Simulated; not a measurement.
Level of theory: DFT PBEsol, scalar-relativistic, plane waves, PAW.

Plane waves to 420 eV, a k mesh through Γ of 10×10×10 on the computed 2-atom cell and Gaussian smearing (0.10 eV); no spin polarisation.

```yaml
crystal:
  lattice:
    - [4.04599, -0.03130, -0.02018]
    - [-0.03130, 4.04599, 0.02018]
    - [-0.02018, 0.02018, 4.16608]
  atoms:
    - { symbol: Sr, position: [0.51060, 0.51060, 0.50000] }
    - { symbol: Cd, position: [0.98940, 0.98940, 0.00000] }
```

Is this geometry at equilibrium? Which atom feels the largest force?

It isn't. Atom 2 (Cd) feels (0.14, 0.14, 0.00) eV/Å, 0.196 eV/Å in size, and symmetry-related atoms feel the same size.

Give all forces and the stress.

```
atom Fx Fy Fz
 Sr1  -0.138  -0.138  0.000
 Cd2   0.138   0.138  0.000
```
Stress (GPa, compression positive):
```
-1.50  0.33  0.16
 0.33 -1.50 -0.16
 0.16 -0.16 -2.27
```

Run time: the PBEsol single point behind this (2 atoms in its input) took 43 s of wall time on one thread (processor not recorded). The program was a development build.
